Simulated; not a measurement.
Pb: do energies and stresses tell the same story?

Method: DFT PBEsol, scalar-relativistic, plane waves, PAW.

Cutoff 420 eV; k points 14×14×14 on the computed 1-atom cell (Γ-centred); Gaussian smearing, width 0.10 eV; no spin polarisation.

Relaxed cell: Fm-3m, a = 4.934 Å, b = 4.934 Å, c = 4.934 Å, α = 90.00°, β = 90.00°, γ = 90.00°, 1 atom in the primitive cell.

Energies at zero smearing and pressures from the stress tensor, at volumes with shape and atoms relaxed:
```
V (Å³/atom) E − E(first) (meV/atom) P (GPa)
     28.224                     0.00     3.50
     29.125                   -14.20     1.61
     30.025                   -18.60     0.03
     30.926                   -14.89    -1.28
     31.827                    -4.51    -2.37
```

Q: Check P = −dE/dV between neighbouring volumes, and get the bulk modulus from the pressures alone.

A: With 1 eV/Å³ = 160.2 GPa:
```csv
middle V (Å³/atom),−ΔE/ΔV (GPa),mean P (GPa)
28.674,2.526,2.555
29.575,0.782,0.817
30.476,-0.659,-0.627
31.377,-1.847,-1.825
```

The two differ by 0.03 GPa at most. The mean of two end pressures misses the average over a step by about ΔV² P″/12, up to 0.03 GPa here; with that taken off 0.01 GPa remains. Around V = 30.025 Å³/atom, the two neighbours give B = −V ΔP/ΔV = 30.025 × 2.89 / 1.802 = 48.1 GPa, against B0 = 47.8 GPa from the Birch–Murnaghan fit of the energies.

Spin–orbit coupling is left out, which can shift energies with elements as heavy as these.

Wall times, where recorded: PBEsol single point (5 runs), 1.5 to 7 s each on one thread of Arm Neoverse V2; PBEsol cell relaxation, 7 s on one thread of Arm Neoverse V1. Launch command of the longest: `dft run input.yaml --threads 1 --pin off --max-ram 2560MiB --backend cpu --events-out ev --progress --plain --runs-dir out`. The times give a sense of scale, and aren't a controlled comparison. The hosts were shared with other jobs. The program was a development build.
